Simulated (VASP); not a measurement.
# AlAs (F-43m) in VASP: notebook, part 2 of 2

VASP 6.6.1. The steps go on from the part before.

### 3 Optical spectrum, LDA

The input, INCAR:

```
SYSTEM = AlAs
PREC = Accurate ; ENCUT = 520
EDIFF = 1E-6 ; ISMEAR = 0
SIGMA = 0.02 ; LREAL = .False.
LASPH = .True. ; NELM = 60
ALGO = Fast ; ISIF = 2
LWAVE = .False. ; LCHARG = .False.
GGA = CA ; LOPTICS = .True.
NBANDS = 36 ; NEDOS = 1000
CSHIFT = 0.1
```

The input, KPOINTS:

```
Automatic mesh
0
Gamma
  8 8 8
  0 0 0
```

The input, POSCAR:

```
AlAs
1.0
    0.0000000000      2.8304000000      2.8304000000
    2.8304000000      0.0000000000      2.8304000000
    2.8304000000      2.8304000000      0.0000000000
As Al
1 1
Direct
    0.7500000000      0.7500000000      0.7500000000
    0.0000000000      0.0000000000      0.0000000000
```

Potentials or basis: VASP PAW LDA potentials, release 64 (As, Al).

Command:

```console
cat potpaw_LDA.64/As/POTCAR potpaw_LDA.64/Al/POTCAR > POTCAR
mpirun -np 1 vasp_std > vasp.out
```

OUTCAR:

```text
SYSTEM = AlAs
   PREC = Accurate
   ENCUT = 520
   EDIFF = 1E-6
   ISMEAR = 0
   LREAL = .False.
   LASPH = .True.
   NELM = 60
   ISIF = 2
   GGA = CA

 ion  position               nearest neighbor table
   1  0.750  0.750  0.750-   2 2.45   2 2.45   2 2.45   2 2.45
   2  0.000  0.000  0.000-   1 2.45   1 2.45   1 2.45   1 2.45

  LATTYP: Found a face centered cubic cell.
 ALAT       =     5.6608000000

  Lattice vectors:

 A1 = (   0.0000000000,   2.8304000000,   2.8304000000)
 A2 = (   2.8304000000,   0.0000000000,   2.8304000000)
 A3 = (   2.8304000000,   2.8304000000,   0.0000000000)

Analysis of symmetry for initial positions (statically):
=====================================================================
 Subroutine PRICEL returns:
 Original cell was already a primitive cell.

 Routine SETGRP: Setting up the symmetry group for a
 face centered cubic supercell.

 Subroutine GETGRP returns: Found 24 space group operations
 (whereof 24 operations were pure point group operations)
 out of a pool of 48 trial point group operations.

The static configuration has the point symmetry T_d .

Analysis of symmetry for dynamics (positions and initial velocities):
=====================================================================
 Subroutine PRICEL returns:
 Original cell was already a primitive cell.

 Routine SETGRP: Setting up the symmetry group for a
 face centered cubic supercell.

 Subroutine GETGRP returns: Found 24 space group operations
 (whereof 24 operations were pure point group operations)
 out of a pool of 48 trial point group operations.

The dynamic configuration has the point symmetry T_d .

 Subroutine INISYM returns: Found 24 space group operations
 (whereof 24 operations are pure point group operations),
 and found     1 'primitive' translations

----------------------------------------------------------------------------------------

                                     Primitive cell

  volume of cell :      45.3496

  direct lattice vectors                    reciprocal lattice vectors
     0.000000000  2.830400000  2.830400000    -0.176653477  0.176653477  0.176653477
     2.830400000  0.000000000  2.830400000     0.176653477 -0.176653477  0.176653477
     2.830400000  2.830400000  0.000000000     0.176653477  0.176653477 -0.176653477

  length of vectors
[... 133 lines left out ...]
 E-fermi :   3.8662     XC(G=0):  -9.2789

 val. band max:        3.7819977409   @ k =   0.0000   0.0000   0.0000
 cond. band min:       5.1205857849   @ k =   0.5000   0.5000   0.0000
 fundamental gap:      1.3385880440
 Fermi energy:         3.8661866178

 k-point     1 :       0.0000    0.0000    0.0000
  band No.  band energies     occupation
      1      -8.1123      2.00000
      2       3.7820      2.00000
      3       3.7820      2.00000
      4       3.7820      2.00000
      5       5.6653      0.00000
      6       8.0280      0.00000
[... 433 lines left out ...]
      3       1.0697      2.00000
      4       2.2338      2.00000
      5       7.3689      0.00000
      6       7.9418      0.00000
[... 8 lines left out ...]
     15      21.8831      0.00000
     16      22.2254      0.00000

 [... further k-points ...]

 [bands above 16 left out]

------------------------ aborting loop because EDIFF is reached ----------------------------------------

  FORCE on cell =-STRESS in cart. coord.  units (eV):
  Direction    XX          YY          ZZ          XY          YZ          ZX
  --------------------------------------------------------------------------------------
  -------------------------------------------------------------------------------------
  Total       -0.2542666     -0.2542666     -0.2542666      0.0000000      0.0000000      0.0000000
  in kB       -8.9831033     -8.9831033     -8.9831033      0.0000000      0.0000000      0.0000000
  external PRESSURE =      -8.9831033 kB  Pullay stress =       0.0000000 kB

 VOLUME and BASIS-vectors are now :
 -----------------------------------------------------------------------------
  energy-cutoff  :      520.00
  volume of cell :       45.35
      direct lattice vectors                 reciprocal lattice vectors
     0.000000000  2.830400000  2.830400000    -0.176653477  0.176653477  0.176653477
     2.830400000  0.000000000  2.830400000     0.176653477 -0.176653477  0.176653477
     2.830400000  2.830400000  0.000000000     0.176653477  0.176653477 -0.176653477

 POSITION                                       TOTAL-FORCE (eV/Angst)
 -----------------------------------------------------------------------------------
      4.24560      4.24560      4.24560        -0.000000     -0.000000     -0.000000
      0.00000      0.00000      0.00000         0.000000      0.000000      0.000000
 -----------------------------------------------------------------------------------
    total drift:                                0.000000      0.000000      0.000000

  FREE ENERGIE OF THE ION-ELECTRON SYSTEM (eV)
  ---------------------------------------------------
  free  energy   TOTEN  =       -10.5126239738 eV

  energy  without entropy=      -10.5126239738  energy(sigma->0) =      -10.51262397

 electrical conductivity sigma (Mega S m-1) (frequency dependency in vasprun.xml)
  --------------------------------------------------------------------------------------
       0.000       0.000      -0.000
       0.000       0.000       0.000
      -0.000       0.000       0.000

  frequency dependent IMAGINARY DIELECTRIC FUNCTION (independent particle, no local field effects) density-density
     E(ev)      X         Y         Z        XY        YZ        ZX
  --------------------------------------------------------------------------------------------------------------
     0.00000     0.00000     0.00000     0.00000     0.00000     0.00000     0.00000
     0.62609     0.09161     0.09161     0.09161     0.00000    -0.00000     0.00000
     1.25218     0.25864     0.25864     0.25864     0.00000    -0.00000     0.00000
     1.87826     3.14791     3.14791     3.14791     0.00000    -0.00000     0.00000
     2.50435     2.19641     2.19641     2.19641    -0.00000    -0.00000     0.00000
     3.13044     5.89280     5.89280     5.89280    -0.00000    -0.00000     0.00000
[... 92 lines left out ...]
    61.35663     0.00022     0.00022     0.00022     0.00000     0.00000    -0.00000
    61.98272     0.00021     0.00021     0.00021     0.00000     0.00000    -0.00000

  frequency dependent      REAL DIELECTRIC FUNCTION (independent particle, no local field effects) density-density
     E(ev)        X           Y           Z          XY          YZ          ZX
  --------------------------------------------------------------------------------------------------------------
     0.00000    10.86822    10.86822    10.86822     0.00000    -0.00000    -0.00000
     0.62609    11.14166    11.14166    11.14166    -0.00000    -0.00000    -0.00000
     1.25218    12.14352    12.14352    12.14352    -0.00000    -0.00000    -0.00000
     1.87826    13.61668    13.61668    13.61668    -0.00000    -0.00000    -0.00000
     2.50435    18.83564    18.83564    18.83564    -0.00000    -0.00000    -0.00000
     3.13044    10.47784    10.47784    10.47784     0.00000    -0.00000    -0.00000
[... 92 lines left out ...]
    61.35663     0.93472     0.93472     0.93472    -0.00000     0.00000     0.00000
    61.98272     0.93607     0.93607     0.93607    -0.00000     0.00000     0.00000

  frequency dependent IMAGINARY DIELECTRIC FUNCTION (independent particle, no local field effects) current-current
     E(ev)      X         Y         Z        XY        YZ        ZX
  --------------------------------------------------------------------------------------------------------------
     0.00000    31.53853    31.53853    31.53853     0.00000     0.00000     0.00000
     0.62609     3.33119     3.33119     3.33119     0.00000     0.00000     0.00000
     1.25218     2.03865     2.03865     2.03865     0.00000     0.00000     0.00000
     1.87826     4.49495     4.49495     4.49495     0.00000     0.00000     0.00000
     2.50435     3.62526     3.62526     3.62526     0.00000    -0.00000    -0.00000
     3.13044     6.48184     6.48184     6.48184     0.00000    -0.00000     0.00000
[... 92 lines left out ...]
    61.35663     0.00001     0.00001     0.00001    -0.00000    -0.00000    -0.00000
    61.98272     0.00001     0.00001     0.00001    -0.00000    -0.00000    -0.00000

  frequency dependent      REAL DIELECTRIC FUNCTION (independent particle, no local field effects) current-current
     E(ev)        X           Y           Z          XY          YZ          ZX
  --------------------------------------------------------------------------------------------------------------
     0.00000    10.84340    10.84340    10.84340     0.00000     0.00000     0.00000
     0.62609    11.11194    11.11194    11.11194     0.00000     0.00000     0.00000
     1.25218    12.10218    12.10218    12.10218     0.00000     0.00000     0.00000
     1.87826    13.27860    13.27860    13.27860     0.00000     0.00000     0.00000
     2.50435    18.66611    18.66611    18.66611     0.00000    -0.00000     0.00000
     3.13044    10.10839    10.10839    10.10839     0.00000     0.00000     0.00000
[... 92 lines left out ...]
    61.35663     0.93474     0.93474     0.93474    -0.00000    -0.00000    -0.00000
    61.98272     0.93609     0.93609     0.93609    -0.00000    -0.00000    -0.00000
```

stdout:

```text
POSCAR found type information on POSCAR AsAl
 POSCAR found :  2 types and       2 ions
 scaLAPACK will be used
 LDA part: xc-table for (Slater(with rela. corr.)+CA(PZ))
 , standard interpolation
 POSCAR, INCAR and KPOINTS ok, starting setup
 FFT: planning ... GRIDC
 FFT: planning ... GRID_SOFT
 FFT: planning ... GRID
 WAVECAR not read
 entering main loop
 optical routines
 imaginary and real dielectric function
 recalculating local potential from charge density
 direction            1
 direction            2
 direction            3
```

Hardware: 1 thread of Intel Xeon 6975P-C (Granite Rapids), shared host.

What came out:

```yaml
Free_energy: -10.5126 eV
Pressure: -0.9 GPa
Band_gap_on_the_k_mesh: 1.34 eV, indirect (least direct gap 1.88 eV)
```

Dielectric function (mean over the directions given):
```tsv
energy (eV)	real part	imaginary part
0.25	10.91	0.03
0.75	11.27	0.11
1.25	12.14	0.26
1.75	14.39	1.43
2.25	15.31	1.13
2.75	24.99	11.27
3.26	15.39	4.60
3.76	23.26	27.56
4.26	-14.47	18.49
4.76	0.79	10.59
5.26	1.85	13.61
5.76	-9.23	13.15
6.26	-6.63	6.42
6.82	-5.00	4.08
7.33	-4.69	2.33
7.83	-2.58	2.36
8.33	-3.08	3.34
8.83	-3.06	1.87
9.33	-2.55	1.68
9.83	-1.86	1.12
10.33	-1.91	1.32
10.83	-1.60	0.49
11.33	-1.15	0.75
11.83	-1.11	0.47
12.33	-0.77	0.35
12.83	-0.56	0.35
13.40	-0.40	0.32
13.90	-0.40	0.28
14.40	-0.26	0.25
14.90	-0.22	0.35
15.40	-0.17	0.29
15.90	-0.05	0.25
16.40	0.02	0.16
16.90	0.10	0.19
17.41	0.18	0.15
17.91	0.26	0.24
18.41	0.17	0.16
18.91	0.19	0.13
19.41	0.29	0.09
19.97	0.36	0.10
```

Caveat: spectra need much finer meshes, so this one isn't converged; independent-particle spectra lack excitons. A k mesh can miss the band edges.

### 4 How close it comes

Step 2. Measured high-frequency dielectric constant of AlAs: 8.16 (a printed reference work, textbook). This calculation gives 10.12 (+24.1 %).
